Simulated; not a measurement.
What does this script print? It uses the program's Python interface.

Script `tiznbi2o6_plan.py`:
```python
import logging
import sys
import warnings

import dft as az

logging.basicConfig(stream=sys.stdout, format="%(levelname)s:%(name)s:%(message)s")
logger = logging.getLogger("tiznbi2o6")
logger.setLevel(logging.INFO)

warnings.simplefilter("ignore", az.DeckWarning)

cell = (
    az.Lattice.of([2.72292, -2.69327, 0.0], [2.72292, 2.69327, 0.0], [-0.3457, 0.0, 9.95627])
    .atom("Ti", [0.48843, 0.48843, 0.23505])
    .atom("Zn", [0.47935, 0.47935, 0.72034])
    .atom("Bi", [0.05956, 0.05956, 0.4513])
    .atom("Bi", [0.99076, 0.99076, 0.92005])
    .atom("O", [0.48123, 0.9817, 0.80079])
    .atom("O", [0.9817, 0.48123, 0.80079])
    .atom("O", [0.4645, 0.98073, 0.29391])
    .atom("O", [0.98073, 0.4645, 0.29391])
    .atom("O", [0.44413, 0.44413, 0.52139])
    .atom("O", [0.4866, 0.4866, 0.06348])
)

setup = (
    cell.calculation()
    .basis(380)
    .kpoints(5, 5, 2, shift=0.5)
    .functional("pbesol")
    .occupations(az.OccupationsMethod.FERMI_DIRAC, width=0.2)
    .scf(algorithm="density_mixing", self_checks="low")
)
session = setup.session()
print("features:", ", ".join(session.active_features))
print("SCF threshold (eV):", session.dr2_threshold)
planned = session.plan(dry_run=True)
told = planned.describe()
for name in ("ecut_ev", "ecutrho_ev", "n_bands", "nominal_top_band", "n_pw_range", "fft_dense", "fft_smooth", "n_sym_ops", "cell_volume_ang3"):
    logger.info(f"{name:18s} {told[name]}")
logger.info("irreducible k-points and weights")
for k, weight in zip(told.kpoints_frac, told.kweights):
    logger.info(f"  {k[0]:8.4f} {k[1]:8.4f} {k[2]:8.4f}  {weight:.5f}")
```

```console
$ python tiznbi2o6_plan.py
features: AnyPaw, Paw, PbeFamilyXc, ShiftedKMesh, FractionalOccupations
SCF threshold (eV): 1e-07
INFO:tiznbi2o6:ecut_ev            380.0
INFO:tiznbi2o6:ecutrho_ev         1520.0
INFO:tiznbi2o6:n_bands            57
INFO:tiznbi2o6:nominal_top_band   45
INFO:tiznbi2o6:n_pw_range         [2441, 2473]
INFO:tiznbi2o6:fft_dense          [25, 25, 64]
INFO:tiznbi2o6:fft_smooth         [25, 25, 64]
INFO:tiznbi2o6:n_sym_ops          2
INFO:tiznbi2o6:cell_volume_ang3   146.02978191986494
INFO:tiznbi2o6:irreducible k-points and weights
INFO:tiznbi2o6:    0.1000   0.1000   0.2500  0.04000
INFO:tiznbi2o6:    0.1000   0.1000  -0.2500  0.04000
INFO:tiznbi2o6:    0.1000   0.3000   0.2500  0.08000
INFO:tiznbi2o6:    0.1000   0.3000  -0.2500  0.08000
INFO:tiznbi2o6:    0.1000  -0.5000   0.2500  0.08000
INFO:tiznbi2o6:    0.1000  -0.5000  -0.2500  0.08000
INFO:tiznbi2o6:    0.1000  -0.3000   0.2500  0.08000
INFO:tiznbi2o6:    0.1000  -0.3000  -0.2500  0.08000
INFO:tiznbi2o6:    0.1000  -0.1000   0.2500  0.08000
INFO:tiznbi2o6:    0.3000   0.3000   0.2500  0.04000
INFO:tiznbi2o6:    0.3000   0.3000  -0.2500  0.04000
INFO:tiznbi2o6:    0.3000  -0.5000   0.2500  0.08000
INFO:tiznbi2o6:    0.3000  -0.5000  -0.2500  0.08000
INFO:tiznbi2o6:    0.3000  -0.3000   0.2500  0.08000
INFO:tiznbi2o6:   -0.5000  -0.5000   0.2500  0.04000
```

The structure comes from a database and needn't be a stable phase.

The run behind this (10 atoms in its input) took 0.8 s (wall time) on one thread of Intel Xeon 6975P-C (Granite Rapids). The host was shared, so the time is rough. The program was a development build.
